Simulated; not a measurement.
MnSi8O18: course of a relaxation

Computed with an electronic-structure code, DFT PBE, scalar-relativistic, plane waves, PAW. (420 eV cutoff, 2×2×2 k-mesh, shifted by half a step, Gaussian smearing of 0.01 eV, collinear spin)

What was changed: Mn on a Si site (Wyckoff letter a), charge +1, atoms relaxed at the host's cell.

In a supercell of 27 atoms the defect feels its periodic images.

Command:

```bash
dft run input.yaml --threads 4 --pin off --max-ram 10240MiB --backend cpu --events-out ev --progress --plain --runs-dir out
```

Input:

```yaml
crystal:
  lattice:
    - [-5.0184321845, 0.0, 5.5094999628]
    - [2.5092160922, -4.3460897589, 5.5094999628]
    - [2.5092160922, 4.3460897589, 5.5094999628]
  atoms:
    - { symbol: Mn, position: [0.5978025005, 0.1363720824, 0.6010486287], spin: 4.0 }
    - { symbol: Si, position: [0.9336588559, 0.4554271136, 0.9323834721] }
    - { symbol: Si, position: [0.2736471519, 0.8009516012, 0.2706311712] }
    - { symbol: Si, position: [0.1328721884, 0.1477487337, 0.697940936] }
    - { symbol: Si, position: [0.4900726019, 0.4990151823, 0.0194241678] }
    - { symbol: Si, position: [0.8353642837, 0.8271811332, 0.3454605558] }
    - { symbol: Si, position: [0.2349959539, 0.707594021, 0.7138149691] }
    - { symbol: Si, position: [0.5757833647, 0.0555937314, 0.0502989481] }
    - { symbol: Si, position: [0.9246041947, 0.3813571694, 0.3636177919] }
    - { symbol: O, position: [0.3296278805, 0.7415243157, 0.4796605173] }
    - { symbol: O, position: [0.6743625584, 0.0873301043, 0.8143288828] }
    - { symbol: O, position: [1.0116367616, 0.4026649728, 0.1292791803] }
    - { symbol: O, position: [0.1494901769, 0.9146098455, 0.7769467248] }
    - { symbol: O, position: [0.512207689, 0.26480625, 0.1071644918] }
    - { symbol: O, position: [0.871979463, 0.5912484344, 0.4161157153] }
    - { symbol: O, position: [0.0391046924, 0.8906203697, 0.2961972719] }
    - { symbol: O, position: [0.3383603835, 0.1955247151, 0.6725365739] }
    - { symbol: O, position: [0.6995007213, 0.5535717897, 0.9683843213] }
    - { symbol: O, position: [0.0799784887, 0.226012401, 0.4851330696] }
    - { symbol: O, position: [0.4059142045, 0.5698569266, 0.8245735461] }
    - { symbol: O, position: [0.7477215059, 0.9060375383, 0.1530749275] }
    - { symbol: O, position: [0.6713343644, 0.9177790186, 0.5246430491] }
    - { symbol: O, position: [-0.0288852026, 0.2595631394, 0.858752756] }
    - { symbol: O, position: [0.3377989408, 0.6071633037, 0.1866510849] }
    - { symbol: O, position: [0.7271192678, 0.3063162765, 0.4201034884] }
    - { symbol: O, position: [0.053488851, 0.6072955671, 0.7674950643] }
    - { symbol: O, position: [0.3856911797, 0.9654232476, 0.1183981426] }
  host:
    lattice:
      - [5.0184321845, 0.0, 0.0]
      - [-2.5092160922, 4.3460897589, 0.0]
      - [0.0, 0.0, 5.5094999628]
    atoms:
      - { symbol: Si, position: [0.0, 0.4764209181, 0.3333333333] }
      - { symbol: Si, position: [0.5235790819, 0.5235790819, 0.0] }
      - { symbol: Si, position: [0.4764209181, 0.0, 0.6666666667] }
      - { symbol: O, position: [0.1583702961, 0.7439649913, 0.5389839625] }
      - { symbol: O, position: [0.5855946952, 0.8416297039, 0.8723172959] }
      - { symbol: O, position: [0.2560350087, 0.4144053048, 0.2056506292] }
      - { symbol: O, position: [0.4144053048, 0.2560350087, 0.7943493708] }
      - { symbol: O, position: [0.8416297039, 0.5855946952, 0.1276827041] }
      - { symbol: O, position: [0.7439649913, 0.1583702961, 0.4610160375] }
total_charge: 1
basis:
  ecutwfc: 420
  xc_grid: 2
kpoints:
  mp_grid: { grid: [2, 2, 2], shift: [0.5, 0.5, 0.5] }
hamiltonian:
  xc: pbe
scf:
  occupations: { method: gaussian, width: 0.01 }
output:
  forces: true
  stress: false
  eigenvalues: true
  populations: true
  charged_corrections:
    defect_position: [0.60325142, 0.1268305, 0.60325142]
    epsilon: [[4.5616, 0.0, 0.0], [0.0, 4.5616, 0.0], [0.0, 0.0, 4.791]]
magnetization:
  spin_polarized: true
relax:
  adjacent_minimum: "off"
  f_tol: 0.025
  max_steps: 45
```

F is the free energy.

Steps:

```csv
step,F − F(1) (eV),largest force component (eV/Å)
1,0.0000,2.641
2,-0.3151,1.610
3,-0.5475,0.479
4,-0.6321,0.165
5,-0.6483,0.191
6,-0.6500,0.164
7,-0.6510,0.007
8,-0.6510,0.008
```

Relaxed structure:

```cif
data_structure
_symmetry_space_group_name_H-M 'P 1'
_symmetry_Int_Tables_number 1
_cell_length_a 7.4525
_cell_length_b 7.4525
_cell_length_c 7.4525
_cell_angle_alpha 71.348
_cell_angle_beta 71.348
_cell_angle_gamma 71.348
_cell_volume 360.50
loop_
_atom_site_label
_atom_site_type_symbol
_atom_site_fract_x
_atom_site_fract_y
_atom_site_fract_z
_atom_site_occupancy
Mn1 Mn 0.60105 0.12834 0.60437 1
Si1 Si 0.93531 0.46398 0.93175 1
Si2 Si 0.27039 0.79712 0.26972 1
Si3 Si 0.14730 0.15298 0.68774 1
Si4 Si 0.49138 0.49694 0.01575 1
Si5 Si 0.83297 0.81992 0.34670 1
Si6 Si 0.24256 0.71053 0.71248 1
Si7 Si 0.56651 0.05216 0.05966 1
Si8 Si 0.91550 0.38022 0.37220 1
O1 O 0.32749 0.74023 0.47754 1
O2 O 0.66460 0.07734 0.81792 1
O3 O 0.99515 0.40203 0.14044 1
O4 O 0.18738 0.91978 0.77048 1
O5 O 0.51500 0.26200 0.10698 1
O6 O 0.85690 0.58651 0.43169 1
O7 O 0.03432 0.88330 0.29760 1
O8 O 0.35770 0.22390 0.62595 1
O9 O 0.70134 0.55034 0.96023 1
O10 O 0.07048 0.21974 0.48941 1
O11 O 0.41065 0.55956 0.82004 1
O12 O 0.73813 0.89914 0.15997 1
O13 O 0.67275 0.91865 0.52794 1
O14 O 0.00164 0.26705 0.85035 1
O15 O 0.33812 0.60590 0.18186 1
O16 O 0.70870 0.30347 0.43671 1
O17 O 0.04640 0.62910 0.78112 1
O18 O 0.37551 0.96835 0.11744 1
```

The run converged. The run took 3.1 min on 4 threads of Intel(R) Xeon(R) Processor @ 2.50GHz (Skylake/Cascade Lake), with other jobs on the host, peak memory 1.2 GiB.